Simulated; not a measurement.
# How much do the gradients of SrLiGaF6 depend on the method?

Cell: a computed structure from the Materials Project (it need not be an observed phase), taken as it stands.

```cif
data_SrLiGaF6
_symmetry_space_group_name_H-M 'P-31c'
_symmetry_Int_Tables_number 163
_cell_length_a 5.2319
_cell_length_b 5.2319
_cell_length_c 10.4680
_cell_angle_alpha 90.000
_cell_angle_beta 90.000
_cell_angle_gamma 120.000
loop_
_atom_site_label
_atom_site_type_symbol
_atom_site_symmetry_multiplicity
_atom_site_Wyckoff_symbol
_atom_site_fract_x
_atom_site_fract_y
_atom_site_fract_z
Li Li 2 d 0.3333 0.6667 0.7500
Sr Sr 2 b 0.0000 0.0000 0.5000
Ga Ga 2 c 0.6667 0.3333 0.7500
F F 12 i 0.6411 0.0189 0.6453
```

One atom of each set is listed.

First run. The numbers come from a DFT calculation (PBE, plane waves and PAW, scalar-relativistic, 420 eV cutoff, Γ-centred 5×5×3 k-points, Fermi–Dirac smearing 0.02 eV).

```
site  V_zz (10²¹ V/m²)     η
  Sr             -3.09  0.00
  Ga              0.25  0.00
   F              8.64  0.28
```

Second run. The same atoms and settings, except that the functional is r2SCAN and the cutoff is 500 eV.

Question: Given the first result, estimate the second.

Answer: 

| site | V_zz | η | change of V_zz |
| --- | --- | --- | --- |
| Sr | -3.19 | 0.00 | -0.10 |
| Ga | 0.26 | 0.00 | +0.01 |
| F | 8.38 | 0.25 | -0.26 |

The largest change of V_zz is on F, from 8.64 to 8.38. In per cent, |V_zz| changes by +3 on Sr, -3 on F (all sites that start above 0.5). Sites with |V_zz| of 0.02 or less aren't listed.

Without spin–orbit coupling (the program notes it for Sr) the gradients can shift by some per cent, and by up to a factor of two, as the program warns.
For the second run: The largest force is 0.4 eV/Å, so the atoms aren't at the calculated equilibrium and relaxing them would move these values.

Timing: of two timed runs behind this (inputs of 18 atoms), the shorter needed 26 s of wall time and the longer 44 s, on one thread of Intel Xeon Platinum 8259CL (Skylake/Cascade Lake). Launch command: `dft run input.yaml --threads 1 --pin off --max-ram 2560MiB --backend cpu --events-out ev --progress --plain --runs-dir out`. The hosts were shared, so the times are rough. The program was a development build.
